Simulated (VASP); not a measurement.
# ZrN: phonons at the zone centre

ZrN, Fm-3m (no. 225), 2 atoms in the cell. PBE, zone-centre phonons; PAW potentials Zr_sv, N (PBE set).

Geometry: relaxed with this functional.

## Input

INCAR:
```
PREC = Accurate
ENCUT = 720
EDIFF = 1E-8
ISMEAR = 1
SIGMA = 0.2
LREAL = F
LASPH = T
ALGO = Normal
NELM = 120
LWAVE = F
LCHARG = F
GGA = PE
IBRION = 6
NFREE = 2
POTIM = 0.015
NSW = 1
ISIF = 2
KPAR = 2
ADDGRID = F
```

KPOINTS:
```
Automatic mesh
0
Gamma
  14 14 14
  0 0 0
```

POSCAR:
```
ZrN
1.0
    0.0000000000      2.2978655427      2.2978655427
    2.2978655427      0.0000000000      2.2978655427
    2.2978655427      2.2978655427      0.0000000000
Zr N
1 1
Direct
    0.5000000000      0.5000000000      0.5000000000
    0.0000000000      0.0000000000      0.0000000000
```

Commands:
```
cat potpaw_PBE.64/Zr_sv/POTCAR potpaw_PBE.64/N/POTCAR > POTCAR
mpirun -np 2 vasp_std > vasp.out
```

## Result

- Highest optical mode (cm⁻¹): 477
- Lowest optical mode (cm⁻¹, negative if imaginary): 477

Optical modes at the zone centre:

| cm⁻¹ |
|---|
| 477.1 |
| 477.1 |
| 477.1 |

Limits: the cell was relaxed beforehand at a higher cutoff and on a dense mesh; whether these settings would do for relaxing it wasn't tried.

VASP 6.6.1 took 86 s on 2 cores (AMD EPYC 9R45 (Zen 5)), a shared host.
